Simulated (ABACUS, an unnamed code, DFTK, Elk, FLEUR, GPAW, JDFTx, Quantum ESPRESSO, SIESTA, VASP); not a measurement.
**One calculation of KF, 11 ways**

```
K F
1.0
     0.00000    2.67185    2.67185
     2.67185    0.00000    2.67185
     2.67185    2.67185    0.00000
K F
1 1
Direct
  0.00000 0.00000 0.00000
  0.50000 0.50000 0.50000
```

Alike in all runs: task equation of state; functional PBE; k mesh 9 × 9 × 9; occupations fermi-dirac, width 0.05 eV; no spin polarisation; no spin-orbit coupling.

```json
{"program and potentials": "GPAW, GPAW PAW data sets (gpaw-data 1.2.1)", "plane-wave cutoff (eV)": "800", "notes": "-", "equilibrium volume (Å³/atom)": "19.89", "bulk modulus (GPa)": "30.9"}
{"program and potentials": "VASP, PBE PAW files F, K_sv, 520 eV", "plane-wave cutoff (eV)": "520", "notes": "-", "equilibrium volume (Å³/atom)": "20.05", "bulk modulus (GPa)": "28.8"}
{"program and potentials": "Quantum ESPRESSO, SSSP 1.3 efficiency PBE", "plane-wave cutoff (eV)": "816", "notes": "-", "equilibrium volume (Å³/atom)": "19.91", "bulk modulus (GPa)": "29.0"}
{"program and potentials": "SIESTA, files PseudoDojo sr-pbe-0.4.1-standard, DZP (energy shift 0.003 Ry; two zetas on semicore shells; d shell added on K)", "plane-wave cutoff (eV)": "-", "notes": "atomic basis", "equilibrium volume (Å³/atom)": "19.56", "bulk modulus (GPa)": "33.3"}
{"program and potentials": "DFTK, PseudoDojo SR PBE 0.4.1 standard (PBE)", "plane-wave cutoff (eV)": "1143", "notes": "-", "equilibrium volume (Å³/atom)": "19.86", "bulk modulus (GPa)": "29.1"}
{"program and potentials": "unnamed code, all-electron LAPW, scalar-relativistic", "plane-wave cutoff (eV)": "-", "notes": "-", "equilibrium volume (Å³/atom)": "19.91", "bulk modulus (GPa)": "29.0"}
{"program and potentials": "FLEUR, all-electron, FLAPW", "plane-wave cutoff (eV)": "-", "notes": "-", "equilibrium volume (Å³/atom)": "19.90", "bulk modulus (GPa)": "29.4"}
{"program and potentials": "JDFTx, PseudoDojo-SR-PBE-0.5-standard", "plane-wave cutoff (eV)": "1143", "notes": "-", "equilibrium volume (Å³/atom)": "19.86", "bulk modulus (GPa)": "29.0"}
{"program and potentials": "ABACUS, PseudoDojo NC SR 0.4.1 PBE standard, plane waves", "plane-wave cutoff (eV)": "1143", "notes": "-", "equilibrium volume (Å³/atom)": "19.86", "bulk modulus (GPa)": "29.1"}
{"program and potentials": "unnamed code, unnamed-code PAW (earlier soft set)", "plane-wave cutoff (eV)": "420", "notes": "-", "equilibrium volume (Å³/atom)": "19.91", "bulk modulus (GPa)": "29.0"}
{"program and potentials": "Elk, all-electron APW+lo, large basis", "plane-wave cutoff (eV)": "-", "notes": "-", "equilibrium volume (Å³/atom)": "19.91", "bulk modulus (GPa)": "29.0"}
```

The equilibrium volume spans 19.56 (SIESTA, files PseudoDojo sr-pbe-0.4.1-standard, DZP (energy shift 0.003 Ry; two zetas on semicore shells; d shell added on K)) to 20.05 Å³/atom (VASP, PBE PAW files F, K_sv, 520 eV), with all-electron results at 19.90 to 19.91. The bulk modulus spans 28.8 (VASP, PBE PAW files F, K_sv, 520 eV) to 33.3 GPa (SIESTA, files PseudoDojo sr-pbe-0.4.1-standard, DZP (energy shift 0.003 Ry; two zetas on semicore shells; d shell added on K)), with all-electron results at 29.0 to 29.4. Rows in atomic bases carry the error of their basis and grid, which can be large.

Differences between rows come from potentials, basis sets and numerical settings, since the functional is the same but for its coding. Runs on potential files found faulty are left out.

Run times (inputs of 2 atoms): PBE equation of state in the unnamed code (2 runs), 7.3 to 38 s each on one thread. Each time covers all that its run computed. The hosts were shared, so the times are rough. The unnamed code was a development build. The version of Quantum ESPRESSO was 7.5.
